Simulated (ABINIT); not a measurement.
# BaH2: band structure with WC

Crystal: BaH2.

```
CELL_PARAMETERS angstrom
4.46203 0.00000 0.00000
-2.23101 3.86423 0.00000
0.00000 0.00000 6.05529
ATOMIC_POSITIONS crystal
Ba 0.33333 0.66667 0.25000
Ba 0.66667 0.33333 0.75000
H 0.00000 0.00000 0.00000
H 0.00000 0.00000 0.50000
H 0.66667 0.33333 0.25000
H 0.33333 0.66667 0.75000
```

The cell comes from a database or a generator and needn't be the stable form of this composition.

```json
{"Program": "ABINIT 10.8.3 (patched build)", "Task": "band structure", "Functional": "WC", "Potentials or basis": "JTH PAW PBE v2.0", "Cutoff": "816 eV", "k mesh": "7 × 7 × 5", "Occupations": "fermi-dirac, width 0.05 eV", "Spin": "no spin polarisation", "Fine-grid cutoff": "1414.99 eV", "Exchange and correlation inside the PAW spheres": "full angular mesh (pawxcdev 0, this build's default; the released program takes 1)"}
```

- Pressure: -2.0 GPa
- Band gap on the k mesh: 1.70 eV, indirect (least direct gap 2.56 eV)
- Band gap along the path: 1.48 eV, indirect (least direct gap 2.55 eV)
- Valence electrons inside the program's atomic spheres: Ba 6.48; H 0.39, 0.43

Levels at the corners of the path, in eV from the valence-band top:
| point | band 10 | band 11 | band 12 | band 13 | band 14 | band 15 |
| --- | --- | --- | --- | --- | --- | --- |
| Γ | -2.98 | -0.53 | 0.00 | 2.73 | 2.73 | 3.74 |
| M | -2.27 | -1.69 | -1.60 | 2.51 | 3.77 | 3.80 |
| K | -2.02 | -1.98 | -1.78 | 3.11 | 3.11 | 4.23 |
| Γ | -2.98 | -0.53 | 0.00 | 2.73 | 2.73 | 3.74 |
| A | -3.30 | -0.46 | -0.46 | 2.58 | 2.58 | 2.58 |
| L | -2.31 | -1.39 | -1.39 | 2.30 | 2.30 | 3.86 |
| H | -1.79 | -1.57 | -1.57 | 1.48 | 1.48 | 4.36 |
| A | -3.30 | -0.46 | -0.46 | 2.58 | 2.58 | 2.58 |

It took 3.6 min on 1 thread of Arm Neoverse V1, with other jobs on the host, peak memory 0.27 GiB.

Caveat: this set's barium file shifts pressures by 1.5 GPa and gaps by 0.1 eV against other sets; the PAW data sets were made with another functional, which shifts forces and pressure a little; spin-orbit coupling is left out, which moves the levels of the heavy elements; the mesh misses the band edges, which the band path finds closer together.
